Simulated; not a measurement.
A plane-wave DFT run (scalar-relativistic PAW potentials unless the input names others): input and command.

```yaml
crystal:
  lattice:
    - [0.0, 3.144492259, 3.144492259]
    - [3.144492259, 0.0, 3.144492259]
    - [3.144492259, 3.144492259, 0.0]
  atoms:
    - { symbol: K, position: [0.0, 0.0, 0.0] }
    - { symbol: Cl, position: [0.5, 0.5, 0.5] }
basis:
  ecutwfc: 500
kpoints:
  mp_grid: { grid: [6, 6, 6] }
hamiltonian:
  xc: r2scan
  hubbard: { sites: [{ species: Cl, l: f, u_eff: 4.0 }] }
scf:
  occupations: { method: gaussian, width: 0.02 }
  max_iter: 50
output:
  forces: true
  eigenvalues: true
  stress: true
```

```bash
dft run input.yaml --threads 1 --pin off --max-ram 1331MiB --backend cpu --events-out ev --progress --plain --runs-dir out
```

Task: What will the program do with this input?

Result: The program refuses it, because of a U on a shell that isn't there (hamiltonian.hubbard: not typed → {"sites": [{"species": "Cl", "l": "f", "u_eff": 4.0}]}). Without that key it is accepted.

Abridged log:
```
Error: inconsistent input (hamiltonian.hubbard.sites[].l, hamiltonian.hubbard.sites[].shell): the file of Cl doesn't list 4f, and it can't be added: PBE doesn't bind the shell 4f of the free atom, whose level lies at +1.14 eV. Type an atom or ion with it (hamiltonian.pseudopotentials.projection_atoms), take another file or name another shell
```